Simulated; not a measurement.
A 2-atom cell of LaAs started from a crystallographic database, relaxed with r2SCAN. It is cubic, Fm-3m (No. 225); conventional cell a = 6.204 Å, 29.85 Å³ an atom. La has 6 As at 3.10 Å; As has 6 La at 3.10 Å.

4 runs of the program on this cell differ in the functional (and in the settings that go with it). Levels are in eV from each run's valence top; v1 is the last filled band, c1 the first empty one.

Run A, mean stress -4.5 GPa (compression positive):

| point | v2 | v1 | c1 | c2 |
| --- | --- | --- | --- | --- |
| Γ | 0.00 | 0.00 | 1.52 | 1.52 |
| X | -0.29 | -0.29 | -0.21 | 2.29 |
| U | -1.27 | -1.04 | 1.13 | 2.25 |

Run B, mean stress -0.3 GPa (compression positive):

| point | v2 | v1 | c1 | c2 |
| --- | --- | --- | --- | --- |
| Γ | 0.00 | 0.00 | 1.57 | 1.57 |
| X | -0.30 | -0.30 | -0.17 | 2.40 |
| U | -1.29 | -1.05 | 1.18 | 2.35 |

Run C, mean stress -0.1 GPa (compression positive):

| point | v2 | v1 | c1 | c2 |
| --- | --- | --- | --- | --- |
| Γ | 0.00 | 0.00 | 1.85 | 1.85 |
| X | -0.33 | -0.33 | 0.08 | 2.89 |
| U | -1.33 | -1.12 | 1.48 | 2.82 |

Run D, mean stress -0.7 GPa (compression positive):

| point | v2 | v1 | c1 | c2 |
| --- | --- | --- | --- | --- |
| Γ | 0.00 | 0.00 | 1.96 | 1.96 |
| X | -0.49 | -0.49 | 0.03 | 3.95 |
| U | -1.73 | -1.37 | 1.68 | 4.22 |

**Question.** Match the runs to LDA, PBE, r2SCAN, HSE06.

**Answer.** A is LDA, B is PBE, C is r2SCAN, D is HSE06. In order of the gap: LDA none (overlap 0.21), PBE none (overlap 0.17), HSE06 0.03, r2SCAN 0.08 eV.

Calculated for a static, non-magnetic cell.

The runs are scalar-relativistic, without spin-orbit coupling.

The stress of a hybrid is loosely converged in these runs.

Where bands overlap, v1 and c1 are numbered by the electron count and aren't everywhere filled or empty.

Overlapping bands make a metal at that level, for which these meshes are coarse; small forces, stresses and energy differences are uncertain. A small overlap in a semilocal functional can be an artefact that a hybrid or GW lifts.

The meshes of the hybrids are coarse, so their gaps aren't converged to the digits shown.

Wall-clock times with 2 atoms in the input: LDA single point, 1.6 s; PBE band structure, 1.9 s; PBE relaxation, 3.1 s; r2SCAN single point, 3.5 s; r2SCAN relaxation, 7 s; HSE06 single point, 2.2 min. They ran on 2 threads (processor not recorded). Launch command: `dft run input.yaml --threads 2 --pin off --max-ram 2211MiB --backend cpu --events-out ev --progress --plain --runs-dir out`. The times give a sense of scale, and aren't a controlled comparison. The program was a development build.
